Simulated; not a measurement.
## What moves the pressure of SnSe?

```xyz
2
Lattice="0.0000 3.0104 3.0104 3.0104 0.0000 3.0104 3.0104 3.0104 0.0000" Properties=species:S:1:pos:R:3 pbc="T T T"
Sn    0.0000    0.0000    0.0000
Se    3.0104    3.0104    3.0104
```

Atoms are numbered in the order listed.

The cell is the one relaxed in the Materials Project (mp-2693), not relaxed further here; entries there can be hypothetical.

Level of theory: DFT, PBEsol, all-electron LAPW, scalar-relativistic.

Sampling and basis: a Γ-centred 11×11×11 k mesh, Fermi–Dirac smearing of 0.05 eV, basis error target 1 meV/atom, no spin polarisation.

Spin–orbit coupling is off unless a change turns it on.

In this reference run the pressure is -1.8 GPa (positive in compression). Each change below is made alone, on the same k mesh, with fractional coordinates held unless an atom is moved; x, y and z are the Cartesian axes.

(1) One change shifts the pressure by +2.9 GPa. Which?
A. spin-orbit coupling on
B. functional pbe
C. no relativity
D. volume scaled by 0.98
E. functional r2scan
F. functional lda

## Answers

(1) B. The others give: volume scaled by 0.98, +1.0 GPa; functional lda, -1.4 GPa; no relativity, +0.4 GPa; spin-orbit coupling on, -0.1 GPa; functional r2scan, +1.8 GPa.

Timing: 7 timed runs behind this (inputs of 2 atoms) took 11 to 92 s of wall time each (median 15 s), on one thread (processor not recorded). The program was a development build.
